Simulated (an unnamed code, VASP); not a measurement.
# HCl in VASP and in the unnamed code

File INCAR:

```
PREC     = Accurate       # precision mode
ENCUT    = 520            # plane-wave cutoff, eV
EDIFF    = 1E-6           # SCF threshold, eV
ISMEAR   = 0              # smearing method
SIGMA    = 0.1            # smearing width, eV
LREAL    = False          # projectors in reciprocal space
LASPH    = True           # aspherical terms in the spheres
NELM     = 100            # most SCF steps
ALGO     = Normal         # electronic algorithm
ISIF     = 2              # what is computed and relaxed
LWAVE    = False          # write WAVECAR
LCHARG   = False          # write CHGCAR
GGA      = PE             # functional
NBANDS   = 11             # bands
```

KPOINTS

```
regular mesh
0
Gamma
  14 14 14
```

Contents of POSCAR:

```
HCl
1.0
    0.0000000000      2.8493542500      2.8493542500
    2.8493542500      0.0000000000      2.8493542500
    2.8493542500      2.8493542500      0.0000000000
H Cl
1 1
Direct
    0.0000000000      0.0000000000      0.0000000000
    0.5000000000      0.5000000000      0.5000000000
```

Input for the unnamed code:

```yaml
crystal:
  lattice:
    - [0.0, 2.84935425, 2.84935425]
    - [2.84935425, 0.0, 2.84935425]
    - [2.84935425, 2.84935425, 0.0]
  atoms:
    - { symbol: H, position: [0.0, 0.0, 0.0] }
    - { symbol: Cl, position: [0.5, 0.5, 0.5] }
basis:
  ecutwfc: 420
kpoints:
  mp_grid: { grid: [14, 14, 14] }
hamiltonian:
  xc: pbe
scf:
  occupations: { method: gaussian, width: 0.1 }
output:
  forces: true
  stress: true
  eigenvalues: true
```

Alike in both runs: task single point; functional PBE; k mesh 14 × 14 × 14; occupations gaussian, width 0.1 eV; no spin polarisation.

|  | VASP | unnamed code |
| --- | --- | --- |
| version | VASP 6.6.1 | unnamed code |
| potentials or method | VASP PAW PBE potentials, release 64 (H, Cl) | scalar-relativistic, plane waves, PAW |
| plane-wave cutoff (eV) | 520 | 420 |
| valence electrons in the cell | 8 | 8 |

```tsv
	VASP	unnamed code	unnamed code less VASP
gap on the k mesh at the Fermi level (eV)	none	none	-
pressure (GPa)	-8.1	-8.1	+0.06
```

A gap of «none» marks a metal or a gap that the smearing closes.

How long it took:

|  | VASP | unnamed code |
| --- | --- | --- |
| wall time | not given | 8.6 s |
| run on | 1 core | 1 thread |
| processor | Intel Xeon 6975P-C (Granite Rapids) | not recorded |
| launch command | `mpirun -np 1 vasp_std > vasp.out` | `dft run input.yaml --threads 1 --pin off --max-ram 1331MiB --backend cpu --events-out ev --progress --plain --runs-dir out` |

Each run was timed once on a shared host, so it is rough. A run may also have computed things that aren't shown. The unnamed code was a development build. These times show the scale of the cost.
